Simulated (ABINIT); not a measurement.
Runs of ABINIT 10.8.3 (patched build) on TiC. It takes space group Fm-3m (No. 225, cubic). Conventional cell: a = 4.331 Å, b = 4.331 Å, c = 4.331 Å, α = 90.00°, β = 90.00°, γ = 90.00°. Ti (site symmetry m-3m) is surrounded by 6 C at 2.17 Å. C (site symmetry m-3m) has 6 Ti at 2.17 Å as nearest neighbours. The cell is a database's computed one.

```csv
task,level,potentials or basis,cell,k mesh,cutoff (eV),electron-positron correlation,fine-grid cutoff,cutoff smearing ecutsm (Ha),stop of the response cycle (tolvrs),q mesh,gap on the mesh (eV),pressure (GPa)
single point,PBEsol,PseudoDojo NC SR PBEsol v0.4.1 standard,cell relaxed,8 × 8 × 8,1143,-,-,-,-,-,none,-0.1
positron lifetime,LDA,JTH PAW LDA v2.0,as given,8 × 8 × 8,381,Sterne-Kaiser GGA,761.919 eV,-,-,-,none,-
phonon dispersion,PBEsol,"unnamed-code PAW PBE generated set soft_1, frozen core",cell relaxed at zero pressure by an earlier run,"6 × 6 × 6, with 4 shifts",419,-,838.111 eV,0.5,1e-08,2 × 2 × 2,-,0.1
single point,LDA,PseudoDojo NC SR LDA v0.4.1 standard,as given,8 × 8 × 8,952,-,-,-,-,-,none,-
single point,PBEsol,"unnamed-code PAW PBE generated set soft_1, frozen core",cell relaxed,8 × 8 × 8,419,-,838.111 eV,-,-,-,none,(a)
```

Alike in all rows: no spin polarisation; smearing fermi-dirac 0.05 eV.

Estimate the missing entries.

(a) -0.2.

Caveats: the PAW data sets were made with another functional, which shifts forces and pressure a little (some runs); the atomic spheres overlap (some runs); the PAW basis is incomplete for the positron (some runs); the mesh is coarse for a metal's response (some runs).

A gap of «none» marks a metal or a gap under the smearing width.

Runs at the PBE level aren't shown here.

Time and hardware: 5 timed runs behind this needed 4.3 s to 8.2 min of wall time each (median 15 s), on 1 to 4 threads or MPI ranks of AMD EPYC 9R45 (Zen 5) or Intel Xeon 6975P-C (Granite Rapids). Of these: LDA single point, 9.9 s on one thread; PBEsol single point (2 runs), 15 to 16 s each on 1 to 4 threads or MPI ranks. Each time covers all that its run computed. The hosts were shared with other jobs, which can slow a run.
